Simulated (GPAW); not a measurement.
# ZrO2 (Fm-3m) in GPAW: further runs, part 2 of 2

GPAW 26.7.0. The steps go on from the part before.

**4. Band structure, PBE, spin-orbit coupling, no magnetisation**

Input file run.py:

```python
import numpy as np
from ase.dft.bandgap import bandgap
from ase.io import read, write
from ase.units import GPa
from gpaw import GPAW, PW
from gpaw.spinorbit import soc_eigenstates

atoms = read('ZrO2.xyz')

calc = GPAW(mode=PW(800),
            xc='PBE',
            kpts={'size': (7, 7, 7), 'gamma': True},
            occupations={'name': 'fermi-dirac', 'width': 0.05},
            nbands=24,
            convergence={'density': 1e-05, 'energy': 1e-05},
            maxiter=150,
            txt='gpaw.txt')
atoms.calc = calc
energy = atoms.get_potential_energy()
forces = atoms.get_forces()
stress = atoms.get_stress()
calc.write('gs.gpw')
write('result.traj', atoms)
print(f'Energy: {energy:.6f} eV')
print('Forces (eV/A):')
print(forces.round(4))
print('Stress (GPa):', (stress / GPa).round(3))
print('Fermi level:', round(calc.get_fermi_level(), 4), 'eV')
print(f'Gap: {bandgap(calc)[0]:.4f} eV, direct: {bandgap(calc, direct=True)[0]:.4f} eV')

path = atoms.cell.bandpath('GXWKGLUWLK,UX', npoints=80, eps=1e-4)
bs_calc = calc.fixed_density(kpts=path, symmetry='off', nbands=35,
                             convergence={'bands': 'CBM+6.0', 'eigenstates': 1e-6}, txt='bands.txt')
bs = bs_calc.band_structure()
bs.write('bs.json')
print(f'Gap on the path: {bandgap(bs_calc)[0]:.4f} eV')

soc = soc_eigenstates(bs_calc, theta=0, phi=0)
np.savetxt('soc_bands.dat', soc.eigenvalues(), fmt='%.4f')
mesh = soc_eigenstates('gs.gpw', theta=0, phi=0)
np.savetxt('soc_mesh.dat', mesh.eigenvalues(), fmt='%.4f')
print('Fermi level with spin-orbit coupling:', round(mesh.fermi_level, 4), 'eV')
```

Input file ZrO2.xyz:

```xyz
3
Lattice="0.0000000000 2.5450727058 2.5450727058 2.5450727058 0.0000000000 2.5450727058 2.5450727058 2.5450727058 0.0000000000" Properties=species:S:1:pos:R:3 pbc="T T T"
Zr     0.0000000000      0.0000000000      0.0000000000
O      3.8176090587      3.8176090587      3.8176090587
O      1.2725363529      1.2725363529      1.2725363529
```

Potentials or basis: GPAW PAW data sets (gpaw-data 1.2.1), pw.

The run is started by

```sh
$ OMP_NUM_THREADS=1 python run.py
```

gpaw.txt:

```text
__  _  _
 | _ |_)|_||  |
 |__||  | ||/\| - 26.7.0

Input parameters:
  mode=PW(ecut=800.0),
  convergence={'density': 1e-05, 'energy': 1e-05},
  kpts=MonkhorstPack(size=(7, 7, 7), gamma=True),
  maxiter=150,
  nbands=24,
  occupations=Occupations(name='fermi-dirac', width=0.05),
  xc=XC(name='PBE')

Diagonalizing LCAO Hamiltonian
Converting LCAO to pw mode

                   O

           O

       Zr

Atoms  # Å, Bohr magnetons
|   | symbol |        x |        y |        z |    initial magnetic moments |
|---|--------|----------|----------|----------|-----------------------------|
| 0 |     Zr | 0.000000 | 0.000000 | 0.000000 | ( 0.0000,  0.0000,  0.0000) |
| 1 |      O | 3.817609 | 3.817609 | 3.817609 | ( 0.0000,  0.0000,  0.0000) |
| 2 |      O | 1.272536 | 1.272536 | 1.272536 | ( 0.0000,  0.0000,  0.0000) |

Unit cell  # Å
| periodic |        x |        y |        z |  lengths |    angles |
|----------|----------|----------|----------|----------|-----------|
|      yes | 0.000000 | 2.545073 | 2.545073 | 3.599276 | 60.000000 |
|      yes | 2.545073 | 0.000000 | 2.545073 | 3.599276 | 60.000000 |
|      yes | 2.545073 | 2.545073 | 0.000000 | 3.599276 | 60.000000 |

Number of symmetries: 48
Symmetry operations  # r_c * U_cc + t_c -> r_c
|    | kind |            matrix            |
|----|------|------------------------------|
|  0 |  σ   |  1, 0, 0,  1, 0,-1,  1,-1, 0 |
|  1 |  C2  |  1, 0, 0,  1,-1, 0,  1, 0,-1 |
|  2 |  E   |  1, 0, 0,  0, 1, 0,  0, 0, 1 |
|  3 |  σ   |  1, 0, 0,  0, 0, 1,  0, 1, 0 |
|  4 |  C4  |  1, 0,-1,  1, 0, 0,  1,-1, 0 |
|  5 |  S6  |  1, 0,-1,  1,-1, 0,  1, 0, 0 |
|  6 |  σ   |  1, 0,-1,  0, 1,-1,  0, 0,-1 |
|  7 |  C3  |  1, 0,-1,  0, 0,-1,  0, 1,-1 |
|  8 |  S6  |  1,-1, 0,  1, 0, 0,  1, 0,-1 |
|  9 |  C4  |  1,-1, 0,  1, 0,-1,  1, 0, 0 |
| 10 |  C3  |  1,-1, 0,  0,-1, 1,  0,-1, 0 |
| 11 |  σ   |  1,-1, 0,  0,-1, 0,  0,-1, 1 |
| 12 |  σ   |  0, 1, 0,  1, 0, 0,  0, 0, 1 |
| 13 |  C4  |  0, 1, 0,  0, 1,-1, -1, 1, 0 |
| 14 |  C3  |  0, 1, 0,  0, 0, 1,  1, 0, 0 |
| 15 |  S6  |  0, 1, 0, -1, 1, 0,  0, 1,-1 |
| 16 |  C2  |  0, 1,-1,  1, 0,-1,  0, 0,-1 |
| 17 |  σ   |  0, 1,-1,  0, 1, 0, -1, 1, 0 |
| 18 |  S4  |  0, 1,-1,  0, 0,-1,  1, 0,-1 |
| 19 |  C4  |  0, 1,-1, -1, 1, 0,  0, 1, 0 |
| 20 |  C3  |  0, 0, 1,  1, 0, 0,  0, 1, 0 |
| 21 |  σ   |  0, 0, 1,  0, 1, 0,  1, 0, 0 |
| 22 |  S6  |  0, 0, 1,  0,-1, 1, -1, 0, 1 |
| 23 |  C4  |  0, 0, 1, -1, 0, 1,  0,-1, 1 |
| 24 |  S4  |  0, 0,-1,  1, 0,-1,  0, 1,-1 |
| 25 |  C3  |  0, 0,-1,  0, 1,-1,  1, 0,-1 |
[... 113 lines left out ...]
    |    s |        |       3.251 |    0.688 |
    |    p |        |      18.182 |    0.598 |
    |    d |        |       0.000 |    0.619 |

    Using partial waves for O as LCAO basis

Reference energy: -101975.275837  # eV

eigensolver:
  PPCG
  Converge bands: occupied
  niter=2

density mixing:
  MSR1-Mixer
  Pratt-step length: 0.05
  Maximum mixing coefficient: 0.75
  Old densities: 10
  SVD Regularization: 0.005
  Good broyden scale: 1.0
  Trust region scale: 1.0
  Backstep threshold: 4.0
  History deletion threshold: 6.0
  Fourier metric: weight=20.0, sigma=0.015

occupation numbers:
  Fermi-Dirac:
    width: 0.0500  # eV

poisson solver:
  ecut: 6400.0  # eV

xc functional:
  name: PBE with 2 nearest neighbor stencil

convergence criteria:
- Maximum integral of absolute [dens]ity change: 1e-05 electrons / valence electron
- Maximum [total energy] change in last 3 cyles: 1e-05 eV / valence electron
- Maximum integral of absolute [eigenst]ate change: 4e-08 eV^2 / valence electron
maximum number of iterations: 150

SCF iterations
|iter     | |      energy | eigst |  dens |
|---------|-|-------------|-------|-------|
|iter:   1| |  -32.111810 | +0.08 |       |
|iter:   2| |  -30.937897 | -1.67 | -0.80 |
|iter:   3| |  -28.006686 | -0.84 | -0.86 |
|iter:   4| |  -27.996148 | -2.58 | -1.45 |
|iter:   5| |  -28.005847 | -2.92 | -1.70 |
|iter:   6| |  -28.005135 | -4.28 | -2.71 |
|iter:   7| |  -28.005160 | -5.79 | -3.32 |
|iter:   8| |  -28.005166c| -6.44 | -3.69 |
|iter:   9| |  -28.005166c| -8.14c| -4.66 |
|iter:  10| |  -28.005166c| -8.43c| -5.31c|

Converged in 10 steps
Energy contributions relative to reference atoms: (reference = -101975.275837)

Energy contributions:
  Kinetic:          24.807687
  Coulomb:         -28.809835
  Zero:              0.625191
  External:          0.000000
  Xc:              -24.628209
  Entropy:          -0.000000
  Spinorbit:         0.000000
  ----------------------------
  Free energy:     -28.005166
  Extrapolated:    -28.005166

dipole moment: (-18.609846, -18.609846, -18.609846)  # |e|*Ang

Fermi level: 9.088
Eigenvalues  # (at kpt = [0.000, 0.000, 0.000])
| band index |      eig [eV] | occ [0-2] |
|------------|---------------|-----------|
|          0 |       -39.958 |     2.000 |
|        ... |               |           |
|          4 |       -10.027 |     2.000 |
|          5 |        -7.465 |     2.000 |
|          6 |         2.931 |     2.000 |
|          7 |         2.931 |     2.000 |
|          8 |         2.931 |     2.000 |
|          9 |         7.615 |     2.000 |
[... 8 lines left out ...]
|         18 |        22.530 |     0.000 |
|         19 |        22.530 |     0.000 |
|        ... |               |           |
|         23 |        31.878 |     0.000 |

Gap: 3.444 eV
Transition (v -> c):
  (s=0, k=15, n=11, [0.43, 0.43, -0.14]) -> (s=0, k=0, n=12, [0.00, 0.00, 0.00])
Direct/indirect transitions are different
Direct gap: 3.888 eV
Transition at: (s=0, k=0, n=11, [0.00, 0.00, 0.00])

Forces  # eV/Ang
|        x |        y |        z |
|----------|----------|----------|
|  0.00000 |  0.00000 | -0.00000 |  # Zr   0
| -0.00000 | -0.00000 |  0.00000 |  # O    1
| -0.00000 |  0.00000 | -0.00000 |  # O    2

Stress tensor  # eV/Ang^3
|         x |         y |         z |
|-----------|-----------|-----------|
| -0.010536 |  0.000000 |  0.000000 |
|  0.000000 | -0.010536 | -0.000000 |
|  0.000000 | -0.000000 | -0.010536 |

# Writing to gs.gpw (mode='')
```

bands.txt:

```text
Diagonalizing LCAO Hamiltonian
Converting LCAO to pw mode
convergence criteria:
- Maximum integral of absolute [eigenst]ate change: 1e-06 eV^2 / valence electron
maximum number of iterations: 150

SCF iterations
|iter     | |      energy | eigst |  dens |
|---------|-|-------------|-------|-------|
|iter:   1| |             | +0.71 |       |
[... 84 lines left out ...]
         [0.40277778, 0.40277778, 0.69444444],
         [0.38888889, 0.38888889, 0.72222222],
         [0.375     , 0.375     , 0.75      ],
         [0.625     , 0.25      , 0.625     ],
         [0.59375   , 0.1875    , 0.59375   ],
         [0.5625    , 0.125     , 0.5625    ],
         [0.53125   , 0.0625    , 0.53125   ],
         [0.5       , 0.        , 0.5       ]])),
  maxiter=150,
  nbands=35,
  occupations=Occupations(name='fermi-dirac', width=0.05),
  symmetry=Symmetry(point_group=False, time_reversal=False),
  xc=XC(name='PBE')
```

What came out:

- Free energy: -28.0052 eV
- Pressure: 1.7 GPa
- Band gap on the k mesh: 3.44 eV, indirect (least direct gap 3.86 eV)
- Band gap along the path: 3.35 eV, indirect (least direct gap 3.80 eV)

Levels at the corners of the path, in eV from the valence-band top:
| point | band 22 | band 23 | band 24 | band 25 | band 26 | band 27 |
| --- | --- | --- | --- | --- | --- | --- |
| Γ | -0.51 | -0.51 | -0.51 | 3.35 | 3.35 | 3.35 |
| X | -1.49 | 0.00 | 0.00 | 3.80 | 3.80 | 4.73 |
| W | -1.37 | -0.20 | -0.20 | 4.45 | 4.45 | 4.58 |
| K | -1.21 | -0.33 | -0.33 | 4.03 | 4.03 | 4.74 |
| Γ | -0.51 | -0.51 | -0.51 | 3.35 | 3.35 | 3.35 |
| L | -1.69 | -1.60 | -1.60 | 3.96 | 3.96 | 4.02 |
| U | -1.21 | -0.33 | -0.33 | 4.03 | 4.03 | 4.74 |
| W | -1.37 | -0.20 | -0.20 | 4.45 | 4.45 | 4.58 |
| L | -1.69 | -1.60 | -1.60 | 3.96 | 3.96 | 4.02 |
| K | -1.21 | -0.33 | -0.33 | 4.03 | 4.03 | 4.74 |
| U | -1.21 | -0.33 | -0.33 | 4.03 | 4.03 | 4.74 |
| X | -1.49 | 0.00 | 0.00 | 3.80 | 3.80 | 4.73 |

Caveat: spin-orbit coupling was added after a scalar SCF, so levels and gaps hold it while energy, forces, pressure and moments don't; this program's spin-orbit splittings come out too wide for heavy elements; the mesh misses the band edges, which the band path finds closer together. A hybrid or GW would open this gap; PBE tends to underestimate it.
